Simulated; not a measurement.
BaAlGeH (P3m1), stationary points along a deformation path

These are results of DFT LDA, scalar-relativistic, plane waves, PAW, not measurements. The runs took a 420 eV cutoff, a Γ-centred 9×9×6 mesh and Gaussian smearing (0.05 eV). Spin–orbit coupling is left out, which matters for the heavy elements here. No spin polarisation. Energies are free energies at this smearing, counted from the undisturbed cell; pressure is positive in compression.

The undisturbed cell (as given, not relaxed at this level; it stands at -2.7 GPa):

```
CELL_PARAMETERS angstrom
4.34484 0.00000 0.00000
-2.17242 3.76274 0.00000
0.00000 0.00000 5.21606
ATOMIC_POSITIONS crystal
Ba 0.00000 0.00000 0.00000
Al 0.66667 0.33333 0.53950
Ge 0.33333 0.66667 0.45510
H 0.66667 0.33333 0.87030
```

At fixed volume and fractional coordinates, lengths along (0.000, 0.000, 1.000) are scaled against those across it; ρ is that ratio over its starting value. V = 21.319 Å³/atom. Δσ is the stress along the axis less the mean stress across it (compression positive).

| ρ | ΔE (meV/atom) | Δσ (GPa) | space group |
| --- | --- | --- | --- |
| 0.800 | 176.0 | 17.64 | P3m1 |
| 0.850 | 94.0 | 12.86 | P3m1 |
| 0.920 | 25.5 | 6.66 | P3m1 |
| 0.960 | 6.6 | 3.38 | P3m1 |
| 1.000 | 0.0 | 0.26 | P3m1 |
| 1.050 | 6.9 | -3.45 | P3m1 |
| 1.100 | 28.5 | -7.01 | P3m1 |
| 1.200 | 108.6 | -13.79 | P3m1 |
| 1.300 | 228.7 | -19.86 | P3m1 |

Problem. How does the stress give the slope of the energy, and where is the energy stationary?

Solution. Along the path d ln(length) is 2/3 d ln ρ on the axis and −1/3 d ln ρ across it, so dE/d ln ρ = −(2/3) V Δσ: the energy falls with ρ where Δσ is positive. Δσ vanishes or changes sign between ρ = 1.000 and 1.050, a minimum (near 1.00 by linear interpolation). Pairs of stationary points between two samples would go unseen, and could change a minimum read from distant neighbours into a maximum.

Problem. Integrate that slope from ρ = 1 to 0.850 by the trapezoid rule.

Solution. With V/N in Å³ and 1 eV/Å³ = 160.2 GPa the slopes at ρ = 1.000, 0.960, 0.920, 0.850 are -23, -300, -591, -1141 meV/atom per unit of ln ρ. The steps add 6.6 + 19.0 + 68.5 = 94.1 meV/atom, against 94.0 from the energies; the trapezoid rule misses the curvature of the slope within each step.

Forces appear on the atoms along this scan, and letting them relax would lower the energy and soften the response. The gap closes along the scan, which can put kinks into the curve.

Timing: 9 of the runs behind this (LDA single point; inputs of 4 atoms) took 7.6 to 8.9 s of wall time each (median 8.6 s), on one thread (processor not recorded). The program was a development build.
